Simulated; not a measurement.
YbH₄N₂ — 173Yb nuclear quadrupole resonance

Cell: a computed structure from the Materials Project (it need not be an observed phase).

```
Yb H N
1.0
    -2.55651    2.55651    5.06827
     2.55651   -2.55651    5.06827
     2.55651    2.55651   -5.06827
Yb H N
2 8 4
Direct
  0.75000 0.25000 0.50000
  0.00000 0.00000 0.00000
  0.89615 0.55342 0.34273
  0.21070 0.55342 0.65727
  0.53930 0.69658 0.84273
  0.85385 0.69658 0.15727
  0.44658 0.10385 0.65727
  0.44658 0.78930 0.34273
  0.30342 0.46070 0.15727
  0.30342 0.14615 0.84273
  0.99042 0.49042 0.50000
  0.75958 0.75958 0.00000
  0.50958 0.00958 0.50000
  0.24042 0.24042 0.00000
```

Atom numbers follow the list; atoms alike are taken as one site, whose name carries the number of the first.

Method: Kohn–Sham DFT, r2SCAN, plane waves and PAW (field gradients read without the response of the frozen cores, which leaves them typically 4 to 6 % off), scalar-relativistic, 500 eV cutoff, Γ-centred 9×9×9 k-points, Fermi–Dirac smearing 0.05 eV.

173Yb: I = 5/2, Q = 2800 mb (year-2017 value). Static lattice, zero field.

(1) The simulated lines lie at 114.5, 228.9 MHz. What are |C_Q|, η and |V_zz| at Yb?

## Answers

(1) For I = 5/2 and η = 0 the lines are 3|C_Q|/20 and twice that; η pulls their ratio below 2. Here |C_Q| = 763 MHz, η = 0.00 and |V_zz| = 11.27 × 10²¹ V/m². The calculation gives V_zz negative; the lines don't show the sign. The site has 6 N at 2.44–2.56 Å.

An axis of threefold or higher order runs through Yb, so V_zz lies along it and η is zero.

The run finds no gap above 0.1 eV (a metal, or nearly one), so the gradients can move by 10 % or more with the k-mesh. Without spin–orbit coupling the gradients at and beside Yb can be off by some per cent, at some sites by more. Semilocal functionals can leave a metal where correlation in the d or f shell opens a gap in the real compound, and that would change the values at and beside Yb.

Timing: the run behind this (14 atoms in its input) took 61 s of wall time on one thread of Intel Xeon 6975P-C (Granite Rapids), with a peak memory of 1.2 GiB. The command was `dft run input.yaml --threads 1 --pin off --max-ram 3072MiB --backend cpu --events-out ev --progress --plain --runs-dir out`. The host was shared with other jobs. The program was a development build.
